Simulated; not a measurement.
**VPbO3: single point with PBE**

VPbO3:

```
CELL_PARAMETERS angstrom
3.93257 0.00000 0.00000
0.00000 3.93257 0.00000
0.00000 0.00000 3.93257
ATOMIC_POSITIONS crystal
Pb 0.00000 0.00000 0.00000
V 0.50000 0.50000 0.50000
O 0.50000 0.00000 0.50000
O 0.50000 0.50000 0.00000
O 0.00000 0.50000 0.50000
```

The cell comes from a database or a generator and needn't be the stable form of this composition.

* Program: an electronic-structure code
* Task: single point
* Functional: PBE
* Potentials or basis: built-in PAW
* Cutoff: 420 eV (not typed: the program's choice for these potentials)
* k mesh: 7 × 7 × 7
* Occupations: fermi-dirac, width 0.05 eV
* Spin: collinear spin, ferromagnetic start
* Starting moments: [0.0, 2.0, 0.0, 0.0, 0.0] μB

```
Pressure               : -3.9 GPa
Band gap on the k mesh : none (metal or under the smearing width)
Net moment             : 0.88 μB per cell
Absolute moment        : 0.99 μB per cell
Site moments           : Pb -0.00; V +0.72; O -0.02 μB
```

Levels at points of the mesh, in eV from the Fermi level:
Spin up:
```
           k point  band 19  band 20  band 21  band 22  band 23  band 24  band 25  band 26  band 27  band 28
(0.00, 0.00, 0.00)    -2.98    -2.56    -2.56    -2.56    -1.19    -1.19    -1.19     0.91     0.91     6.17
```
Spin down:
| k point | band 20 | band 21 | band 22 | band 23 | band 24 | band 25 |
| --- | --- | --- | --- | --- | --- | --- |
| (0.00, 0.00, 0.00) | -2.59 | -2.59 | -2.59 | -0.15 | -0.15 | -0.15 |

It took 6.4 s on 2 threads of Arm Neoverse N1, with other jobs on the host, peak memory 0.41 GiB.

Caveat: the pressure holds a Pulay correction of +0.6 GPa for the finite cutoff; semilocal functionals often make such compounds metallic where correlation or magnetic order opens a gap, which also shifts bond lengths. Spin-orbit coupling is left out, which matters for the levels of Pb.
